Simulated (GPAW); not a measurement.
Crystal: FeI2.

```xyz
3
Lattice="4.0400 0.0000 0.0000 -2.0200 3.4987 0.0000 0.0000 0.0000 6.7500" Properties=species:S:1:pos:R:3 pbc="T T T"
I     2.0200    1.1662    5.0625
I     0.0000    2.3325    1.6875
Fe    0.0000    0.0000    0.0000
```

Base run:

```yaml
Program: GPAW 26.7.0
Functional: LDA
Potentials_or_basis: the program's PAW data sets (release 1.2.1) made for this functional
Cutoff: 450 eV
Basis: pw
k_mesh: 6 × 6 × 3
Occupations: fermi-dirac, width 0.05 eV
Spin: collinear spin, ferromagnetic start
Starting_moments: "[0.0, 0.0, 4.0] μB"
```

Its results: band gap on the k mesh none (metal or under the smearing width); pressure -5.7 GPa; net moment 4.00 μB per cell; site moments I +0.14; Fe +3.28 μB; largest force 0.857 eV/Å.

**Question.** The run is repeated on the same cell with these changes: functional from LDA to PBEsol; potentials or basis from the program's PAW data sets (release 1.2.1) made for this functional to PAW data sets generated in the run's folder for this functional. What comes out?

**Answer.** Band gap on the k mesh none (metal or under the smearing width); pressure -4.0 GPa; net moment 4.00 μB per cell; site moments I +0.13; Fe +3.32 μB; largest force 0.722 eV/Å.

Caveats: the cutoff is short for stress and forces, so pressures can be off by a GPa or more; the cell's inner coordinates are idealised or old, which leaves forces on the atoms; semilocal functionals often make such compounds metallic where correlation or magnetic order opens a gap, which also shifts bond lengths; this functional lacks dispersion, which binds the layers, so the pressure and a relaxed spacing across them are unreliable (some runs).

Wall time of the runs with 3 atoms in the input: LDA single point, 32 s on one thread of Arm Neoverse V1; PBEsol single point, 33 s on one thread of Arm Neoverse V2. This isn't a like-for-like benchmark. The hosts were shared with other jobs, which can slow a run.
